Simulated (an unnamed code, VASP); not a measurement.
## Two plane-wave programs on AlPt3

Contents of INCAR:

```
PREC     = Accurate       # precision mode
ENCUT    = 520            # plane-wave cutoff, eV
EDIFF    = 1E-7           # SCF threshold, eV
ISMEAR   = -1             # smearing method
SIGMA    = 0.05           # smearing width, eV
LREAL    = F              # projectors in reciprocal space
LASPH    = T              # aspherical terms in the spheres
NELM     = 100            # most SCF steps
ALGO     = Normal         # electronic algorithm
ISIF     = 2              # what is computed and relaxed
LWAVE    = F              # write WAVECAR
LCHARG   = F              # write CHGCAR
GGA      = PE             # functional
NBANDS   = 24             # bands
```

The input KPOINTS:

```
regular mesh
0
Gamma
  7 7 7
```

Contents of POSCAR:

```
AlPt3
1.0
    3.9156936281      0.0000000000      0.0000000000
    0.0000000000      3.9156936281      0.0000000000
    0.0000000000      0.0000000000      3.9156936281
Pt Al
3 1
Direct
    0.5000000000      0.0000000000      0.5000000000
    0.5000000000      0.5000000000      0.0000000000
    0.0000000000      0.5000000000      0.5000000000
    0.0000000000      0.0000000000      0.0000000000
```

Contents of input.yaml:

```yaml
crystal:
  lattice:
    - [3.9156936281, 0.0, 0.0]
    - [0.0, 3.9156936281, 0.0]
    - [0.0, 0.0, 3.9156936281]
  atoms:
    - { symbol: Pt, position: [0.5, 0.0, 0.5] }
    - { symbol: Pt, position: [0.5, 0.5, 0.0] }
    - { symbol: Pt, position: [0.0, 0.5, 0.5] }
    - { symbol: Al, position: [0.0, 0.0, 0.0] }
hamiltonian:
  xc: pbe
  pseudopotentials: { kind: paw }
kpoints:
  mp_grid: { grid: [7, 7, 7] }
scf:
  occupations: { method: fermi_dirac, width: 0.05 }
output:
  forces: true
  stress: true
  eigenvalues: true
  write_density: true
  write_potential: true
  elf: true
  volumetric_format: npy
```

Change from the starting cell: volume scaled by 1.02.

Alike in both runs: task single point; functional PBE; k mesh 7 × 7 × 7; occupations fermi-dirac, width 0.05 eV; no spin polarisation.

```csv
,VASP,unnamed code
version,VASP 6.6.1,unnamed code
potentials or method,"VASP PAW PBE potentials, release 64 (Pt, Al)",unnamed-code PAW
plane-wave cutoff (eV),520,420
valence electrons in the cell,33,57
```

VASP gave:

| Quantity | Value |
| --- | --- |
| gap on the k mesh at the Fermi level (eV) | none |
| pressure (GPa) | 0.3 |

Q: Estimate the unnamed code's values.

A: gap on the k mesh at the Fermi level (eV): none; pressure (GPa): 0.6.

A gap of «none» marks a metal or a gap that the smearing closes. The two sets of potentials don't hold the same shells in valence.

Spin-orbit coupling is left out, which matters for the levels of Pt.

Cost of the runs:

- unnamed code: 1.3 s of wall time on 2 threads of an Arm Neoverse V2, started by `dft run input.yaml --threads 2 --pin off --max-ram 5120MiB --backend cpu --events-out ev --progress --plain --runs-dir out`.

Each run was timed once on a host shared with other jobs, which can slow it. A time includes anything else that the run computed. The unnamed code was a development build. These times show the scale of the cost.
